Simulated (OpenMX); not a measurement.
# CdS (Fm-3m) in OpenMX: further runs

One crystal, CdS, is run at these levels: LDA-PW92, PBE; tasks: atomic charges, single point.

Program: OpenMX 3.8.5. These are calculated values, not measurements. Logs are shortened: lines on timing, memory, paths and dates and some standing lists are left out, and cuts for length are marked.

### Step 1. The crystal as given

Symmetry: Fm-3m, No. 225, cubic system. The conventional cell has a = 5.506 Å, b = 5.506 Å, c = 5.506 Å, α = 90.00°, β = 90.00°, γ = 90.00°. Around Cd (site symmetry m-3m) lie 6 S at 2.75 Å. S (site symmetry m-3m) has 6 Cd at 2.75 Å as nearest neighbours.

Measurements of this composition are mostly on another form, of space group No. 186.

### Step 2. Atomic charges, LDA-PW92, non-collinear spin, ferromagnetic start

File CdS.dat:

```
System.CurrrentDirectory             ./
System.Name                          CdS
DATA.PATH                            ./DFT_DATA13
level.of.stdout                      1
level.of.fileout                     1
Species.Number                       2
<Definition.of.Atomic.Species
  Cd  Cd7.0-s2p1d1           Cd_CA13
  S   S7.0-s1p1d1            S_CA13
Definition.of.Atomic.Species>

Atoms.Number                         2
Atoms.SpeciesAndCoordinates.Unit     FRAC
<Atoms.SpeciesAndCoordinates
    1  Cd    0.0000000000    0.0000000000    0.0000000000   6.250  5.750    90.00    0.00   90.00    0.00  0  off
    2  S     0.5000000000    0.5000000000    0.5000000000   3.000  3.000     0.00    0.00    0.00    0.00  0  off
Atoms.SpeciesAndCoordinates>

Atoms.UnitVectors.Unit               Ang
<Atoms.UnitVectors
     0.0000000000    2.7532440000    2.7532440000
     2.7532440000    0.0000000000    2.7532440000
     2.7532440000    2.7532440000    0.0000000000
Atoms.UnitVectors>

scf.XcType                           LSDA-PW
scf.SpinPolarization                 nc
scf.ElectronicTemperature            580.226
scf.energycutoff                     500.0
scf.maxIter                          100
scf.EigenvalueSolver                 band
scf.Kgrid                            7 7 7
scf.Mixing.Type                      rmm-diisk
scf.Init.Mixing.Weight               0.05
scf.Min.Mixing.Weight                0.001
scf.Max.Mixing.Weight                0.3
scf.Mixing.History                   25
scf.Mixing.StartPulay                8
scf.criterion                        1.0e-7
MD.Type                              nomd
Voronoi.charge                       on
Energy.Decomposition                 on
```

Potentials or basis: OpenMX 2013 LDA set, Cd7.0-s2p1d1, S7.0-s1p1d1, grid cutoff 500 Ry.

Launch:

```
$ openmx CdS.dat -nt 1 > CdS.std
```

CdS.out:

```text
Required cutoff energy (Ryd) for 3D-grids = 500.0000
      Used cutoff energy (Ryd) for 3D-grids = 482.3614, 482.3614, 482.3614
  Num. of grids of a-, b-, and c-axes = 42, 42, 42

  Num.Grid1.    42
  Num.Grid2.    42
  Num.Grid3.    42

  Cell_Volume =    281.682980496074 (Bohr^3)
  GridVol     =      0.003802005460 (Bohr^3)
  Cell vectors (bohr) of the grid cell (gtv)
    gtv_a =  0.000000000000,  0.123878017612,  0.123878017612
    gtv_b =  0.123878017612,  0.000000000000,  0.123878017612
    gtv_c =  0.123878017612,  0.123878017612,  0.000000000000
    |gtv_a| =  0.175189972587
    |gtv_b| =  0.175189972587
    |gtv_c| =  0.175189972587

***********************************************************

***********************************************************
                  SCF history at MD= 1
***********************************************************

   SCF=   1  NormRD=  1.000000000000  Uele= -7.414374278844
   SCF=   2  NormRD=  1.432144511520  Uele= -7.440826209084
   SCF=   3  NormRD=  1.394904424831  Uele= -7.447925871612
   SCF=   4  NormRD=  0.757779725646  Uele= -7.577700602843
   SCF=   5  NormRD=  0.468901423376  Uele= -7.654943406363
   SCF=   6  NormRD=  0.319476144812  Uele= -7.702134437872
   SCF=   7  NormRD=  0.227435547917  Uele= -7.731771415574
   SCF=   8  NormRD=  0.093068565540  Uele= -7.750929781470
   SCF=   9  NormRD=  0.015162162755  Uele= -7.789428253502
   SCF=  10  NormRD=  0.007767519699  Uele= -7.790752679409
   SCF=  11  NormRD=  0.005917508269  Uele= -7.789875061113
   SCF=  12  NormRD=  0.001364507074  Uele= -7.789455348227
   SCF=  13  NormRD=  0.000327996742  Uele= -7.789528442324
   SCF=  14  NormRD=  0.000072865810  Uele= -7.789527751021
   SCF=  15  NormRD=  0.000007711632  Uele= -7.789527439294
   SCF=  16  NormRD=  0.000003999696  Uele= -7.789527645489
   SCF=  17  NormRD=  0.000001053600  Uele= -7.789527670467

***********************************************************
        Total energy (Hartree) at MD = 1
***********************************************************

  Uele.         -7.789527670467

  Ukin.         42.962560199644
  UH0.        -715.516159305728
  UH1.           0.015393339042
  Una.         -35.588198693122
  Unl.          -1.497491517276
  Uxc0.         -8.872758286073
  Uxc1.         -8.872758272353
  Ucore.       663.638723711209
  Uhub.          0.000000000000
  Ucs.           0.000000000000
  Uzs.           0.000000000000
  Uzo.           0.000000000000
  Uef.           0.000000000000
  UvdW           0.000000000000
  Utot.        -63.730688824657

  Note:
[... 19 lines left out ...]
  (see also PRB 72, 045121(2005) for the energy contributions)

  Chemical potential (Hartree)      -0.192465261627

***********************************************************
           Eigenvalues (Hartree) of SCF KS-eq.
***********************************************************

   Chemical Potential (Hatree) =  -0.19246526162710
   Number of States            =  18.00000000000001
   Eigenvalues

   kloop=0
   k1=  -0.42857 k2=  -0.42857 k3=  -0.42857

    1   -0.62654558259306
    2   -0.62654552187200
    3   -0.49545970168141
    4   -0.49545967067559
    5   -0.49545966971888
    6   -0.49545963871307
[... 61 lines left out ...]
   31    0.40150667521548
   32    0.40150674436329
   [... 6 higher levels ...]

[... 102 lines left out ...]
  pz          0    0.124986382  0.124986324   0.249972706   0.000000057    90.0000    0.0000
   sum over m      0.374959144  0.374958971   0.749918115   0.000000172
   sum over m+mul  0.374959144  0.374958971   0.749918115   0.000000172
  d3z^2-r^2   0    0.992149122  0.992149118   1.984298240   0.000000003    90.0000   -0.0000
  dx^2-y^2    0    0.992149122  0.992149118   1.984298240   0.000000003    90.0000   -0.0000
  dxy         0    0.997321158  0.997321155   1.994642313   0.000000003    90.0000  180.0000
  dxz         0    0.997321158  0.997321155   1.994642313   0.000000003    90.0000  180.0000
  dyz         0    0.997321158  0.997321155   1.994642313   0.000000003    90.0000  180.0000
   sum over m      4.976261718  4.976261700   9.952523418   0.000000017
   sum over m+mul  4.976261718  4.976261700   9.952523418   0.000000017

    2    S          Up spin      Down spin     Sum           Diff           Angles(Deg)
            multiple
  s           0    0.941759561  0.941759542   1.883519103   0.000000020    90.0000  180.0000
   sum over m      0.941759561  0.941759542   1.883519103   0.000000020
   sum over m+mul  0.941759561  0.941759542   1.883519103   0.000000020
  px          0    0.754277059  0.754277030   1.508554089   0.000000028    90.0000   -0.0000
  py          0    0.754277059  0.754277030   1.508554089   0.000000028    90.0000   -0.0000
  pz          0    0.754277056  0.754277027   1.508554083   0.000000028    90.0000   -0.0000
   sum over m      2.262831173  2.262831087   4.525662260   0.000000085
   sum over m+mul  2.262831173  2.262831087   4.525662260   0.000000085
  d3z^2-r^2   0    0.012572341  0.012572323   0.025144665   0.000000018    90.0000    0.0000
  dx^2-y^2    0    0.012572341  0.012572323   0.025144664   0.000000018    90.0000    0.0000
  dxy         0    0.005595384  0.005595380   0.011190765   0.000000004    90.0000   -0.0000
  dxz         0    0.005595384  0.005595380   0.011190764   0.000000004    90.0000    0.0000
  dyz         0    0.005595384  0.005595380   0.011190764   0.000000004    90.0000    0.0000
   sum over m      0.041930835  0.041930787   0.083861622   0.000000048
   sum over m+mul  0.041930835  0.041930787   0.083861622   0.000000048

***********************************************************
                     Orbital moments
***********************************************************

   Total Orbital Moment (muB)   0.000000000   Angles  (Deg) 18.014984448  90.006136028

          Orbital moment (muB)   theta (Deg)  phi (Deg)
    1   Cd   0.00000           161.98979  269.97543
    2    S   0.00000            18.01416   90.00081

  Decomposed Orbital Moments

    1   Cd         Orbital Moment(muB)    Angles (Deg)
            multiple
  s           0    0.000000000           90.0000    0.0000
   sum over m      0.000000000           90.0000    0.0000
  s           1    0.000000000           90.0000    0.0000
   sum over m      0.000000000           90.0000    0.0000
  px          0    0.000000000          161.9915  -90.0000
  py          0    0.000000000          179.9992    0.0000
  pz          0    0.000000000           90.0000  269.9980
   sum over m      0.000000000          161.9915  269.9977
  d3z^2-r^2   0    0.000000000           90.0000  269.9562
  dx^2-y^2    0    0.000000000          175.3497  269.9944
  dxy         0    0.000000000          170.6525   90.0260
  dxz         0    0.000000000           32.7128  269.9872
  dyz         0    0.000000000           18.0113   90.0672
   sum over m      0.000000000          161.9842  269.9046

    2    S         Orbital Moment(muB)    Angles (Deg)
            multiple
  s           0    0.000000000           90.0000    0.0000
   sum over m      0.000000000           90.0000    0.0000
  px          0    0.000000000           18.0143   90.0000
  py          0    0.000000000            0.0002    0.0000
  pz          0    0.000000000           90.0000   90.0007
   sum over m      0.000000000           18.0143   90.0007
  d3z^2-r^2   0    0.000000000           89.9993  269.9961
  dx^2-y^2    0    0.000000000          175.3544    0.0000
  dxy         0    0.000000000          149.4277  -89.9993
  dxz         0    0.000000000          169.8495  -89.9987
  dyz         0    0.000000000          161.9822  269.9983
   sum over m      0.000000000          161.9840  269.9993

***********************************************************
                     Voronoi charges
***********************************************************

  Sum of Voronoi charges for up    =  8.999995691347
  Sum of Voronoi charges for down  =  8.999995656209
  Sum of Voronoi charges for total = 17.999991347556

  Total spin magnetic moment (muB) by Voronoi charges  =  0.000000035139

                     Up spin      Down spin     Sum           Diff        Theta(Deg)   Phi(Deg)   Voronoi Volume (Ang.^3)
       Atom=   1   5.724395612  5.724395605  11.448791216   0.000000007   90.0000     -0.0000   20.870560103
       Atom=   2   3.275600080  3.275600051   6.551200131   0.000000028   90.0000     -0.0000   20.870560103

***********************************************************
            Decomposed energies in Hartree unit
***********************************************************

  Total energy (Hartree) = -63.730688824755944

  Decomposed energies (Hartree) with respect to atom

                Utot              Ukin       Una        Unl         UH1       Uxc        Ucore+UH0   Uef        Uhub       Ucs        Uzs        Uzo        Uvdw
     1   Cd    -53.095549476461   39.11729  -30.56552   -3.11709    0.01377  -14.96643  -43.57758    0.00000    0.00000    0.00000    0.00000    0.00000    0.00000
     2    S    -10.635139348295    3.84527   -5.02268    1.61959    0.00163   -2.77909   -8.29986    0.00000    0.00000    0.00000    0.00000    0.00000    0.00000

  Decomposed energies (Hartree) with respect to atomic orbital

    1   Cd          Utot       Ukin       Una        Unl         UH1       Uxc        Ucore+UH0  Uef        Uhub       Ucs        Uzs        Uzo        Uvdw
            multiple
  s           0    -5.27009    0.13588   -0.30539    0.20898    0.02937   -0.98117   -4.35776    0.00000    0.00000    0.00000    0.00000    0.00000    0.00000
  s           1    -5.04326    0.00728    0.00317   -0.00536    0.03361   -0.72420   -4.35776    0.00000    0.00000    0.00000    0.00000    0.00000    0.00000
  px          0    -5.11113    0.06544   -0.08006    0.02711    0.03472   -0.80058   -4.35776    0.00000    0.00000    0.00000    0.00000    0.00000    0.00000
  py          0    -5.11113    0.06544   -0.08006    0.02711    0.03472   -0.80058   -4.35776    0.00000    0.00000    0.00000    0.00000    0.00000    0.00000
  pz          0    -5.11113    0.06544   -0.08006    0.02711    0.03472   -0.80058   -4.35776    0.00000    0.00000    0.00000    0.00000    0.00000    0.00000
  d3z^2-r^2   0    -5.48702    7.78662   -6.02633   -0.68420   -0.02986   -2.17551   -4.35776    0.00000    0.00000    0.00000    0.00000    0.00000    0.00000
  dx^2-y^2    0    -5.48702    7.78662   -6.02633   -0.68420   -0.02986   -2.17551   -4.35776    0.00000    0.00000    0.00000    0.00000    0.00000    0.00000
  dxy         0    -5.49159    7.73486   -5.99015   -0.67788   -0.03122   -2.16943   -4.35776    0.00000    0.00000    0.00000    0.00000    0.00000    0.00000
  dxz         0    -5.49159    7.73486   -5.99015   -0.67788   -0.03122   -2.16943   -4.35776    0.00000    0.00000    0.00000    0.00000    0.00000    0.00000
  dyz         0    -5.49159    7.73486   -5.99015   -0.67788   -0.03122   -2.16943   -4.35776    0.00000    0.00000    0.00000    0.00000    0.00000    0.00000

    2    S          Utot       Ukin       Una        Unl         UH1       Uxc        Ucore+UH0  Uef        Uhub       Ucs        Uzs        Uzo        Uvdw
            multiple
  s           0    -1.93954    0.83114   -1.87806    0.79785    0.03455   -0.80281   -0.92221    0.00000    0.00000    0.00000    0.00000    0.00000    0.00000
  px          0    -1.26429    0.99271   -1.03630    0.27218    0.01317   -0.58383   -0.92221    0.00000    0.00000    0.00000    0.00000    0.00000    0.00000
  py          0    -1.26429    0.99271   -1.03630    0.27218    0.01317   -0.58383   -0.92221    0.00000    0.00000    0.00000    0.00000    0.00000    0.00000
  pz          0    -1.26429    0.99271   -1.03630    0.27218    0.01317   -0.58383   -0.92221    0.00000    0.00000    0.00000    0.00000    0.00000    0.00000
  d3z^2-r^2   0    -0.98217    0.01256   -0.01253    0.00274   -0.01453   -0.04820   -0.92221    0.00000    0.00000    0.00000    0.00000    0.00000    0.00000
  dx^2-y^2    0    -0.98217    0.01256   -0.01253    0.00274   -0.01453   -0.04820   -0.92221    0.00000    0.00000    0.00000    0.00000    0.00000    0.00000
  dxy         0    -0.97946    0.00363   -0.00355   -0.00009   -0.01446   -0.04279   -0.92221    0.00000    0.00000    0.00000    0.00000    0.00000    0.00000
  dxz         0    -0.97946    0.00363   -0.00355   -0.00009   -0.01446   -0.04279   -0.92221    0.00000    0.00000    0.00000    0.00000    0.00000    0.00000
  dyz         0    -0.97946    0.00363   -0.00355   -0.00009   -0.01446   -0.04279   -0.92221    0.00000    0.00000    0.00000    0.00000    0.00000    0.00000

***********************************************************
       xyz-coordinates (Ang) and forces (Hartree/Bohr)
***********************************************************

<coordinates.forces
  2
    1    Cd     0.00000   0.00000   0.00000   0.000000000054 -0.000000000000  0.000000000000
    2     S     2.75324   2.75324   2.75324  -0.000000000054  0.000000000000  0.000000000000
coordinates.forces>

***********************************************************
       Fractional coordinates of the final structure
***********************************************************

     1     Cd     0.00000000000000   0.00000000000000   0.00000000000000
     2      S     0.50000000000000   0.50000000000000   0.50000000000000
```

It took 2.9 min on 1 thread of Arm Neoverse V1, shared host; peak memory 0.74 GiB.

The run converged, but some of its settings lie outside the range that counts as converged, so its numbers aren't taken as properties of the crystal.

What came out:

| Property | Result |
| --- | --- |
| Free energy | -1734.2053 eV |
| Band gap on the k mesh | none (metal or under the smearing width) |
| Net moment | 0.00 μB per cell |
| Mulliken charges | Cd +0.49; S -0.49 e |
| Voronoi charges | Cd +0.55; S -0.55 e |

Caveat: Mulliken charges move with the basis; Voronoi charges part space midway between atoms, whatever their sizes; the basis of atomic orbitals isn't converged, which shifts pressures, moduli and gaps.

[end of part 1 of 2]
